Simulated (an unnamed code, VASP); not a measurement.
**One calculation of SiRu, two programs**

```
CELL_PARAMETERS angstrom
2.89296 0.00000 0.00000
0.00000 2.89296 0.00000
0.00000 0.00000 2.89296
ATOMIC_POSITIONS crystal
Si 0.50000 0.50000 0.50000
Ru 0.00000 0.00000 0.00000
```

The cell comes from a database or a generator and needn't be the stable form of this composition.

Alike in both runs: functional LDA; k mesh 14 × 14 × 14; occupations gaussian, width 0.1 eV; no spin polarisation.

The unnamed code relaxed the structure, and its values are those at the end. VASP's run is a single point on that final structure, the one shown.

|  | VASP | unnamed code |
| --- | --- | --- |
| version | VASP 6.6.1 | unnamed code |
| potentials or method | VASP PAW LDA potentials, release 64 (Si, Ru_pv) | scalar-relativistic, plane waves, PAW |
| plane-wave cutoff (eV) | 520 | 420 |
| valence electrons in the cell | 18 | 20 |

```tsv
	VASP	unnamed code	unnamed code less VASP
gap on the k mesh at the Fermi level (eV)	none	none	-
pressure (GPa)	0.7	0.0	-0.72
```

A gap of «none» marks a metal or a gap that the smearing closes. The two sets of potentials don't hold the same shells in valence.

Run times:

|  | unnamed code | VASP |
| --- | --- | --- |
| wall time | 12 s | not given |
| run on | 1 thread | 1 core |
| processor | not recorded | Intel Xeon 6975P-C (Granite Rapids) |
| launch command | `dft run input.yaml --threads 1 --pin off --max-ram 2560MiB --backend cpu --events-out ev --progress --plain --runs-dir out` | `mpirun -np 1 vasp_std > vasp.out` |

Each run was timed once on a host shared with other jobs, which can slow it. The unnamed code's time covers its whole relaxation, of 5 steps. The unnamed code was a development build.
